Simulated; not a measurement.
MgCd, space group P4/mmm: an equation of state with a fit, run with an electronic-structure code, Python API.

Script `eos_mgcd.py`:
```python
'''Bulk modulus of MgCd from an E(V) curve.'''

from dataclasses import dataclass
import warnings

import dft
import numpy as np


@dataclass
class RunConfig:
    xc: str = 'PBEsol'
    cutoff: int = 510
    smearing_width: float = 0.1
    mesh: tuple[int, ...] = (9, 9, 8)


settings = RunConfig()

vectors0 = np.array([
    [3.314288, 0.0, 0.0],
    [0.0, 3.314288, 0.0],
    [0.0, 0.0, 3.835538],
])
sites = [
    ('Mg', (0.5, 0.5, 0.5)),
    ('Cd', (0.0, 0.0, 0.0)),
]


def build(cell):
    crystal = dft.Crystal(lattice=dft.Lattice.of(cell))
    for symbol, position in sites:
        crystal = crystal.atom(symbol, position)
    return crystal

warnings.simplefilter('ignore', dft.DeckWarning)

# uniform scaling of the cell
volumes, energies = [], []
for scale in np.linspace(0.88, 1.12, 7):
    cell = vectors0 * scale ** (1 / 3)
    calculation = (
        build(cell).calculation()
        .functional(settings.xc)
        .basis(settings.cutoff)
        .occupations(dft.OccupationsMethod.FERMI_DIRAC, width=settings.smearing_width)
        .kpoints(*settings.mesh)
    )
    report = calculation.run(threads=1, pin='off').report
    volumes.append(abs(np.linalg.det(cell)) / len(sites))
    energies.append(report['free_energy_ev'] / len(sites))
    print(f'V = {volumes[-1]:8.4f} A^3/atom  F = {energies[-1]:.5f} eV/atom')

# third-order Birch-Murnaghan: a cubic in V^(-2/3)
x = np.array(volumes) ** (-2 / 3)
poly = np.polynomial.Polynomial.fit(x, energies, 3).convert()
roots = poly.deriv().roots()
x0 = min((r.real for r in roots if abs(r.imag) < 1e-9 and poly.deriv(2)(r.real) > 0), key=lambda r: abs(r - x.mean()))
v0 = x0 ** -1.5
b0 = 4 / 9 * poly.deriv(2)(x0) * v0 ** (-7 / 3) * 160.21766
b1 = 4 + 2 / 3 * x0 * poly.deriv(3)(x0) / poly.deriv(2)(x0)
print(f'V0 = {v0:.4f} A^3/atom, B0 = {b0:.1f} GPa, dB/dP = {b1:.2f}')
```

From its runs, with one value withheld:

| V (Å³/atom) | F less the lowest row shown (meV/atom) |
| --- | --- |
| 18.538 | 39.56 |
| 19.380 | 12.33 |
| 20.223 | 0.19 |
| 21.066 | 0.00 |
| 21.908 | 9.27 |
| 22.751 | 26.01 |
| 23.594 | ? |

What is the missing energy at 23.594 Å³ an atom?

A third-order Birch-Murnaghan fit, E = E0 + (9 V0 B0 / 16) [(t - 1)³ B' + (t - 1)² (6 - 4t)] with t = (V0/V)^(2/3), through the 6 rows shown gives V0 = 20.651 Å³, B0 = 49.2 GPa, B' = 4.72 and E0 = -1.22 meV. At V = 23.594 Å³, t = 0.91504, and the fit extrapolates to 48.69 meV. The run gave 48.59 meV, a miss of 0.09 meV.

Notes:
- Shape and fractional positions are held along the curve, so the bulk modulus is an upper value where they are free to relax.
- This cell is a computed structure, which may not be the phase found in nature.
- The whole script took 21 s on 1 thread of Arm Neoverse V2 (shared host), peak memory 0.41 GiB.
